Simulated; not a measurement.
Theory: DFT PBE, scalar-relativistic, plane waves, PAW. Settings: cutoff 420 eV, Γ-centred meshes spaced at most about 0.3 Å⁻¹, and about 0.25 Å⁻¹ or finer for metals (2π included), Gaussian smearing. No spin polarisation.

Temperature and zero-point effects are left out.

Problem. Which of these relaxed structures of YB6 is the lowest in energy?
1.

```cif
data_structure
_symmetry_space_group_name_H-M 'Cmm2'
_symmetry_Int_Tables_number 35
_cell_length_a 5.7471
_cell_length_b 7.2046
_cell_length_c 3.3819
_cell_angle_alpha 90.000
_cell_angle_beta 90.000
_cell_angle_gamma 90.000
_cell_volume 140.03
loop_
_atom_site_label
_atom_site_type_symbol
_atom_site_symmetry_multiplicity
_atom_site_Wyckoff_symbol
_atom_site_fract_x
_atom_site_fract_y
_atom_site_fract_z
_atom_site_occupancy
Y1 Y 2 b 0.50000 0.00000 0.76592 1
B1 B 4 c 0.25000 0.25000 0.13199 1
B2 B 4 e 0.50000 0.27598 0.34624 1
B3 B 4 e 0.50000 0.37403 0.85832 1
```

2.

```cif
data_structure
_symmetry_space_group_name_H-M 'Pm-3m'
_symmetry_Int_Tables_number 221
_cell_length_a 4.0973
_cell_length_b 4.0973
_cell_length_c 4.0973
_cell_angle_alpha 90.000
_cell_angle_beta 90.000
_cell_angle_gamma 90.000
_cell_volume 68.79
loop_
_atom_site_label
_atom_site_type_symbol
_atom_site_symmetry_multiplicity
_atom_site_Wyckoff_symbol
_atom_site_fract_x
_atom_site_fract_y
_atom_site_fract_z
_atom_site_occupancy
Y1 Y 1 a 0.00000 0.00000 0.00000 1
B1 B 6 f 0.19895 0.50000 0.50000 1
```

3.

```cif
data_structure
_symmetry_space_group_name_H-M 'P4/mmm'
_symmetry_Int_Tables_number 123
_cell_length_a 3.2412
_cell_length_b 3.2412
_cell_length_c 5.8398
_cell_angle_alpha 90.000
_cell_angle_beta 90.000
_cell_angle_gamma 90.000
_cell_volume 61.35
loop_
_atom_site_label
_atom_site_type_symbol
_atom_site_symmetry_multiplicity
_atom_site_Wyckoff_symbol
_atom_site_fract_x
_atom_site_fract_y
_atom_site_fract_z
_atom_site_occupancy
Y1 Y 1 b 0.00000 0.00000 0.50000 1
B1 B 2 h 0.50000 0.50000 0.70494 1
B2 B 4 i 0.00000 0.50000 0.85391 1
```

Solution. 2. The next of these, cell 1, lies 0.47 eV/atom higher. Forms: cell 2 Pm-3m; cell 1 Cmm2; cell 3 P4/mmm. Counting B atoms around Y (those within 1.25 times the shortest such distance or 1.15 times the sum of covalent radii): cell 2 has Y 24; cell 1 has Y 18; cell 3 has Y 16. Cell 2 holds B–B bonds in all directions (shortest 1.63 Å); cell 1 holds B–B bonds in all directions (shortest 1.62 Å); cell 3 holds B–B nets (shortest 1.71 Å). Origin: cell 1 and cell 3, invented; cell 2, reached from a cell as deposited in COD, among other starts.

The k mesh leaves some 4 meV/atom of noise in the energy of each metallic cell. Cells relaxed within their symmetry can be saddle points. Some structure types and database cells were kept out of the candidates from the start, so a known form may be missing.
